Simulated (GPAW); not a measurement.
# PtS: dielectric tensor with LDA+U

PtS:

```
Pt S
1.0
     3.49446    0.00000    0.00000
     0.00000    3.49446    0.00000
     0.00000    0.00000    6.11629
Pt S
2 2
Direct
  0.00000 0.50000 0.00000
  0.50000 0.00000 0.50000
  0.00000 0.00000 0.25000
  0.00000 0.00000 0.75000
```

The cell comes from a database or a generator and needn't be the stable form of this composition.

```
Program             : GPAW 26.7.0
Task                : dielectric tensor
Functional          : LDA
Potentials or basis : PAW data sets generated in the run's folder for this functional
Cutoff              : 500 eV
Basis               : pw
k mesh              : 6 × 6 × 3
Occupations         : fermi-dirac, width 0.05 eV
Spin                : no spin polarisation
Hubbard terms       : Pt d U = 6.2 eV
Response ecut       : 150 eV
Maxiter             : 60
Response k mesh     : 7 × 7 × 4
Response bands      : 70
Kernels             : ["RPA", "LR0.1", "LR0.2"]
Coarser k mesh      : 5 × 5 × 3
```

| Property | Result |
| --- | --- |
| Band gap on the k mesh | 1.80 eV, indirect (least direct gap 2.20 eV) |
| Electronic dielectric tensor (diagonal) | 7.46, 7.46, 10.50 |

Electronic dielectric tensor:
```
 7.46  0.00  0.00
 0.00  7.46  0.00
 0.00  0.00 10.50
```

Run time: 4.7 min on 1 thread of Arm Neoverse V2 (shared host), peak memory 0.56 GiB.

Caveat: the dielectric constant isn't converged in the k mesh; the long-wavelength limit can be off by several per cent where d states take part; response on these states lacks terms of the Hamiltonian; spin-orbit coupling is left out, which moves the levels of the heavy elements; an odd mesh through Γ misses points on the zone boundary, where band edges often lie.
